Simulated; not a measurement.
Runs of the program on TlCl. Symmetry: Fm-3m, No. 225, cubic system. Conventional cell: a = 6.439 Å, b = 6.439 Å, c = 6.439 Å, α = 90.00°, β = 90.00°, γ = 90.00°. Tl (site symmetry m-3m) has 6 Cl at 3.22 Å as nearest neighbours. Around Cl (site symmetry m-3m) lie 6 Tl at 3.22 Å. The cell comes from a database or a generator and needn't be the stable form of this composition.

```tsv
task	level	cell	cutoff (eV)	points for each segment of the path	gap on the mesh (eV)	pressure (GPa)
band structure	r2SCAN	as given	500	14	3.02	0.0
band structure	revPBE	as given	420	14	2.87	(b)
band structure	PBEsol	as given	420	14	-	-1.0
relaxation of cell and atoms	revPBE	relaxed	420	-	3.16	0.0
band structure	LDA	as given	420	14	-	(a)
band structure	RPBE	as given	420	14	2.92	(c)
band structure	BLYP	as given	420	14	2.77	2.3
```

Alike in all rows: potentials or basis built-in PAW; no spin polarisation; k mesh 7 × 7 × 7; smearing fermi-dirac 0.05 eV.

Question: Estimate the missing entries.

Answer: (a) -2.5; (b) 2.2; (c) 2.7.

Caveats: the PAW data sets come from PBE, with cores solved anew for the run's functional, which leaves a small shift of forces and pressure; spin-orbit coupling is left out, which as a rule narrows the gap of such compounds by several tenths of an eV (some runs); the k mesh misses the band edges, so the gap on the mesh is wider than the one along the path (some runs); spin-orbit coupling is left out, which moves the levels of the heavy elements (some runs); odd divisions of the mesh miss points on the zone boundary, where band edges often lie, so the gap on the mesh can be too wide (some runs); the plane-wave basis is chosen anew once the cell has moved, so the energies of steps on either side of that aren't comparable (some runs).

A k mesh can miss the band edges, and the runs leave out spin-orbit coupling on Tl.

Runs at the PBE level aren't shown here.

Wall-clock times with 2 atoms in the input: PBEsol band structure, 2.5 s; RPBE band structure, 2.6 s; BLYP band structure, 3.2 s; LDA band structure, 3.3 s; revPBE band structure, 3.4 s; revPBE cell relaxation, 4.2 s; r2SCAN band structure, 6.3 s. They ran on 2 threads of Arm Neoverse V1. Launch command: `dft run input.yaml --threads 2 --pin off --max-ram 5632MiB --backend cpu --events-out ev --progress --plain --runs-dir out`. This isn't a like-for-like benchmark. The hosts were shared, so the times are rough. The program was a development build.
